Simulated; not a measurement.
A failed SCF run of VO2

The cell (12 atoms) is VO2 in the coordinates of a database entry, unrelaxed (space group Pnma). Forces or pressure are large there, so the entry is far from the computed equilibrium and may be faulty or of a sample under other conditions. Source: COD entry 9000071; the sample's temperature and pressure aren't taken into account, and it need not be the stable phase.

The calculation used DFT, r2SCAN, PAW, plane waves, scalar-relativistic in a development build ahead of 0.2.0.

```yaml
crystal:
  lattice:
    - [9.39, 0.0, 0.0]
    - [0.0, 2.93, 0.0]
    - [0.0, 0.0, 4.89]
  atoms:
    - { symbol: V, position: [0.143, 0.25, 0.088], spin: 2.0 }
    - { symbol: V, position: [0.857, 0.75, 0.912], spin: -2.0 }
    - { symbol: V, position: [0.357, 0.75, 0.588], spin: -2.0 }
    - { symbol: V, position: [0.643, 0.25, 0.412], spin: 2.0 }
    - { symbol: O, position: [0.765, 0.25, 0.106] }
    - { symbol: O, position: [0.235, 0.75, 0.894] }
    - { symbol: O, position: [0.735, 0.75, 0.606] }
    - { symbol: O, position: [0.265, 0.25, 0.394] }
    - { symbol: O, position: [0.987, 0.25, 0.773] }
    - { symbol: O, position: [0.013, 0.75, 0.227] }
    - { symbol: O, position: [0.513, 0.75, 0.273] }
    - { symbol: O, position: [0.487, 0.25, 0.727] }
magnetization:
  spin_polarized: true
hamiltonian:
  xc: r2scan
  pseudopotentials: { kind: paw }
basis:
  ecutwfc: 500
kpoints:
  mp_grid: { grid: [2, 6, 4] }
scf:
  occupations: { method: gaussian, width: 0.05 }
  lower_state_search: "off"
  algorithm: density_mixing
  max_iter: 80
  mixing: { algorithm: anderson, ndim: 1, beta: 0.2, preconditioner: none }
output:
  forces: true
  stress: true
```

The starting density is a sum of atomic densities.

A semilocal functional without U tends to delocalise d and f electrons, and can give a metal where the real compound is an insulator. Only one magnetic start was run, with no search, so the state need not be the lowest.

Launched as:
```sh
dft run input.yaml --threads 2 --pin off --max-ram 5120MiB --backend cpu --events-out ev --progress --plain --runs-dir out
```

It took 11 min on 2 threads of Arm Neoverse V1, with other jobs on the host, peak memory 0.78 GiB.

```
SCF iter   1: F=-16220.930970 eV  HF=-16222.938478 eV  |F-HF|=2.01e0  |Δ(HF+E_count)|=         —  Δρ=5.10e-2 (↑5.10e-2 ↓5.10e-2)  dr2=6.44e0  dr2_τ=2.68e-1  dr2_m=1.90e0  M=0.000 μB ∫|m|=5.890 μB  β_m=0.20  ethr=3.10e-3  ⟨swp⟩=6.0  Hψ=10997  notcnv=0  defer=84
SCF iter   2: F=-16223.564797 eV  HF=-16223.371628 eV  |F-HF|=1.93e-1  |Δ(HF+E_count)|=   4.33e-1  Δρ=4.53e-2 (↑4.53e-2 ↓4.53e-2)  dr2=2.76e0  dr2_τ=1.16e-1  dr2_m=1.86e0  M=0.000 μB ∫|m|=5.247 μB  β_m=0.20  ethr=3.10e-3  ⟨swp⟩=2.8  Hψ=5354  notcnv=0  defer=444
SCF iter   3: F=-16224.511278 eV  HF=-16223.762839 eV  |F-HF|=7.48e-1  |Δ(HF+E_count)|=   3.91e-1  Δρ=3.43e-2 (↑3.43e-2 ↓3.43e-2)  dr2=9.67e-1  dr2_τ=6.91e-2  dr2_m=1.13e0  M=-0.001 μB ∫|m|=5.375 μB  β_m=0.20  ethr=2.76e-3  ⟨swp⟩=2.0  Hψ=4190  notcnv=0  defer=434
SCF iter   4: F=-16224.735306 eV  HF=-16224.100320 eV  |F-HF|=6.35e-1  |Δ(HF+E_count)|=   3.37e-1  Δρ=2.97e-2 (↑2.97e-2 ↓2.97e-2)  dr2=5.35e-1  dr2_τ=3.83e-2  dr2_m=8.83e-1  M=0.001 μB ∫|m|=5.188 μB  β_m=0.20  ethr=9.67e-4  ⟨swp⟩=2.0  Hψ=4124  notcnv=0  defer=394
SCF iter   5: F=-16224.828694 eV  HF=-16224.354549 eV  |F-HF|=4.74e-1  |Δ(HF+E_count)|=   2.54e-1  Δρ=2.47e-2 (↑2.47e-2 ↓2.46e-2)  dr2=2.92e-1  dr2_τ=2.74e-2  dr2_m=6.15e-1  M=-0.003 μB ∫|m|=5.145 μB  β_m=0.20  ethr=5.35e-4  ⟨swp⟩=2.1  Hψ=3577  notcnv=0  defer=390
SCF iter   6: F=-16224.883728 eV  HF=-16224.535486 eV  |F-HF|=3.48e-1  |Δ(HF+E_count)|=   1.81e-1  Δρ=2.12e-2 (↑2.10e-2 ↓2.12e-2)  dr2=1.83e-1  dr2_τ=1.87e-2  dr2_m=4.56e-1  M=0.005 μB ∫|m|=5.055 μB  β_m=0.20  ethr=2.92e-4  ⟨swp⟩=2.0  Hψ=3329  notcnv=0  defer=390
SCF iter   7: F=-16224.925619 eV  HF=-16224.667405 eV  |F-HF|=2.58e-1  |Δ(HF+E_count)|=   1.32e-1  Δρ=1.82e-2 (↑1.82e-2 ↓1.78e-2)  dr2=1.15e-1  dr2_τ=1.34e-2  dr2_m=3.35e-1  M=-0.011 μB ∫|m|=4.991 μB  β_m=0.20  ethr=1.83e-4  ⟨swp⟩=2.0  Hψ=3301  notcnv=0  defer=390
SCF iter   8: F=-16224.958824 eV  HF=-16224.764994 eV  |F-HF|=1.94e-1  |Δ(HF+E_count)|=   9.76e-2  Δρ=1.59e-2 (↑1.52e-2 ↓1.59e-2)  dr2=7.77e-2  dr2_τ=9.51e-3  dr2_m=2.52e-1  M=0.018 μB ∫|m|=4.922 μB  β_m=0.20  ethr=1.15e-4  ⟨swp⟩=2.0  Hψ=3301  notcnv=0  defer=390
SCF iter   9: F=-16224.980229 eV  HF=-16224.838451 eV  |F-HF|=1.42e-1  |Δ(HF+E_count)|=   7.35e-2  Δρ=1.39e-2 (↑1.39e-2 ↓1.29e-2)  dr2=5.34e-2  dr2_τ=6.88e-3  dr2_m=1.88e-1  M=-0.027 μB ∫|m|=4.868 μB  β_m=0.20  ethr=7.77e-5  ⟨swp⟩=2.1  Hψ=3587  notcnv=0  defer=390
SCF iter  10: F=-16224.990635 eV  HF=-16224.892911 eV  |F-HF|=9.77e-2  |Δ(HF+E_count)|=   5.45e-2  Δρ=1.22e-2 (↑1.07e-2 ↓1.22e-2)  dr2=4.17e-2  dr2_τ=4.93e-3  dr2_m=1.40e-1  M=0.039 μB ∫|m|=4.818 μB  β_m=0.20  ethr=5.34e-5  ⟨swp⟩=2.0  Hψ=3839  notcnv=0  defer=390
[... 60 iterations left out ...]
SCF iter  71: F=-16128.267738 eV  HF=-16239.116948 eV  |F-HF|=1.11e2  |Δ(HF+E_count)|=   8.71e-4  Δρ=1.26e-1 (↑1.26e-1 ↓1.26e-1)  dr2=1.18e2  dr2_τ=1.47e0  dr2_m=4.13e0  M=-4.000 μB ∫|m|=4.326 μB  β_m=0.20  ethr=4.03e-5  ⟨swp⟩=4.6  Hψ=11521  notcnv=0  defer=478
SCF iter  72: F=-16128.264392 eV  HF=-16239.115589 eV  |F-HF|=1.11e2  |Δ(HF+E_count)|=   1.36e-3  Δρ=1.26e-1 (↑1.26e-1 ↓1.26e-1)  dr2=1.18e2  dr2_τ=1.47e0  dr2_m=4.13e0  M=4.000 μB ∫|m|=4.327 μB  β_m=0.20  ethr=4.03e-5  ⟨swp⟩=4.4  Hψ=10929  notcnv=0  defer=476
SCF iter  73: F=-16128.252353 eV  HF=-16239.117360 eV  |F-HF|=1.11e2  |Δ(HF+E_count)|=   1.77e-3  Δρ=1.26e-1 (↑1.26e-1 ↓1.26e-1)  dr2=1.18e2  dr2_τ=1.47e0  dr2_m=4.13e0  M=-4.000 μB ∫|m|=4.327 μB  β_m=0.20  ethr=4.03e-5  ⟨swp⟩=4.5  Hψ=12072  notcnv=0  defer=478
SCF iter  74: F=-16128.256861 eV  HF=-16239.118383 eV  |F-HF|=1.11e2  |Δ(HF+E_count)|=   1.02e-3  Δρ=1.26e-1 (↑1.26e-1 ↓1.26e-1)  dr2=1.18e2  dr2_τ=1.47e0  dr2_m=4.13e0  M=4.000 μB ∫|m|=4.327 μB  β_m=0.20  ethr=4.03e-5  ⟨swp⟩=4.8  Hψ=12552  notcnv=0  defer=476
SCF iter  75: F=-16128.267610 eV  HF=-16239.116659 eV  |F-HF|=1.11e2  |Δ(HF+E_count)|=   1.72e-3  Δρ=1.26e-1 (↑1.26e-1 ↓1.26e-1)  dr2=1.18e2  dr2_τ=1.47e0  dr2_m=4.13e0  M=-4.000 μB ∫|m|=4.327 μB  β_m=0.20  ethr=4.03e-5  ⟨swp⟩=4.7  Hψ=11506  notcnv=0  defer=474
SCF iter  76: F=-16128.268468 eV  HF=-16239.115872 eV  |F-HF|=1.11e2  |Δ(HF+E_count)|=   7.87e-4  Δρ=1.26e-1 (↑1.26e-1 ↓1.26e-1)  dr2=1.18e2  dr2_τ=1.47e0  dr2_m=4.13e0  M=4.000 μB ∫|m|=4.327 μB  β_m=0.20  ethr=4.03e-5  ⟨swp⟩=4.4  Hψ=10953  notcnv=0  defer=476
SCF iter  77: F=-16128.255923 eV  HF=-16239.116344 eV  |F-HF|=1.11e2  |Δ(HF+E_count)|=   4.72e-4  Δρ=1.26e-1 (↑1.26e-1 ↓1.26e-1)  dr2=1.18e2  dr2_τ=1.47e0  dr2_m=4.13e0  M=-4.000 μB ∫|m|=4.327 μB  β_m=0.20  ethr=4.03e-5  ⟨swp⟩=4.5  Hψ=12092  notcnv=0  defer=478
SCF iter  78: F=-16128.239864 eV  HF=-16239.118519 eV  |F-HF|=1.11e2  |Δ(HF+E_count)|=   2.18e-3  Δρ=1.26e-1 (↑1.26e-1 ↓1.26e-1)  dr2=1.18e2  dr2_τ=1.47e0  dr2_m=4.13e0  M=4.000 μB ∫|m|=4.328 μB  β_m=0.20  ethr=4.03e-5  ⟨swp⟩=8.6  Hψ=28938  notcnv=0
SCF iter  79: F=-16128.260203 eV  HF=-16239.120004 eV  |F-HF|=1.11e2  |Δ(HF+E_count)|=   1.48e-3  Δρ=1.26e-1 (↑1.26e-1 ↓1.26e-1)  dr2=1.18e2  dr2_τ=1.47e0  dr2_m=4.13e0  M=-4.000 μB ∫|m|=4.328 μB  β_m=0.20  ethr=4.03e-5  ⟨swp⟩=1.0  Hψ=15436  notcnv=0
SCF iter  80: F=-16128.276582 eV  HF=-16239.114739 eV  |F-HF|=1.11e2  |Δ(HF+E_count)|=   5.27e-3  Δρ=1.26e-1 (↑1.26e-1 ↓1.26e-1)  dr2=1.18e2  dr2_τ=1.47e0  dr2_m=4.13e0  M=4.000 μB ∫|m|=4.328 μB  β_m=0.20  ethr=4.03e-5  ⟨swp⟩=1.0  Hψ=15695  notcnv=0
did not converge after 80 iterations: dr2 = 1.18e2 (threshold 1.00e-7), under the density mixer `anderson` [...]
```

Problem. What is the cause, and what cures it?

Solution. The run falls into a cycle of 2 steps and the residual stays around 1e+02 eV: the moment flips between about -4.00 and 4.00 μB, as each step overshoots and the next one undoes it. The setting at fault is “linear mixing, β 0.2, no preconditioner”: with the default settings (Broyden mixing, preconditioner Kerker) the same cell converges in 20 iterations, antiferromagnetic, site moments V1 0.76, V2 -0.76, V3 -0.76, V4 0.76 μB, total 0.00 μB per cell, no gap on the k-mesh. A smaller β wasn't tried. Changes that cure it: mixing history raised to 8 (25 iterations). Converges, but to another state than the default run: a switch to direct minimisation allowed after 20 iterations, with a limit of 80 (40 iterations, a free energy 31.5 meV/atom lower, forces change by up to 0.081 eV/Å, pressure -18.5 GPa against -18.3, moments V1 0.92, V2 0.92, V3 0.92, V4 0.92 μB against V1 0.76, V2 -0.76, V3 -0.76, V4 0.76). Makes the iteration stable but too slow for the limit: Kerker preconditioner added (not converged after 80 iterations). No help: β raised to 0.5 (cycles, last residual 2e+03 eV).
